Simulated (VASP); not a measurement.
Here is a VASP 6.6.1 calculation.

Contents of INCAR:

```
SYSTEM = YN
PREC = Accurate
ENCUT = 520
EDIFF = 1E-6
ISMEAR = 0
SIGMA = 0.1
LREAL = .FALSE.
LASPH = .TRUE.
NELM = 100
ALGO = Fast
ISIF = 2
LWAVE = .FALSE.
LCHARG = .FALSE.
GGA = PS
NBANDS = 24
```

KPOINTS

```
regular mesh
0
G
  6 6 4
  0 0 0
```

The input POSCAR:

```
YN
1.0
    4.0398704122      0.0000000000      0.0000000000
   -2.0199352061      3.4986304050      0.0000000000
    0.0000000000      0.0000000000      4.9298340000
Y N
2 2
Direct
    0.3333333300      0.6666666700      0.7500000000
    0.6666666700      0.3333333300      0.2500000000
    0.3333333300      0.6666666700      0.2500000000
    0.6666666700      0.3333333300      0.7500000000
```

Potentials or basis: VASP PAW PBE potentials, release 64 (Y_sv, N).

Command:

```bash
$ cat potpaw_PBE.64/Y_sv/POTCAR potpaw_PBE.64/N/POTCAR > POTCAR
$ mpirun -np 1 vasp_std > vasp.out
```

**Question.** Predict the pressure.

**Answer.** -5.1 GPa.

**Question.** Estimate the band gap on the k mesh.

**Answer.** 0.66 eV, indirect (least direct gap 0.93 eV).

Stress tensor (GPa, compression positive):
```
-4.87  0.00  0.00
 0.00 -4.87  0.00
 0.00  0.00 -5.47
```

Caveat: the PAW data sets were made with another functional, which shifts forces and pressure a little. A k mesh can miss the band edges.

Cost: the PBEsol single point behind this (4 atoms in its input) took 50 s (wall time) on one MPI rank of AMD EPYC 9R45 (Zen 5). The host was shared, so the time is rough.
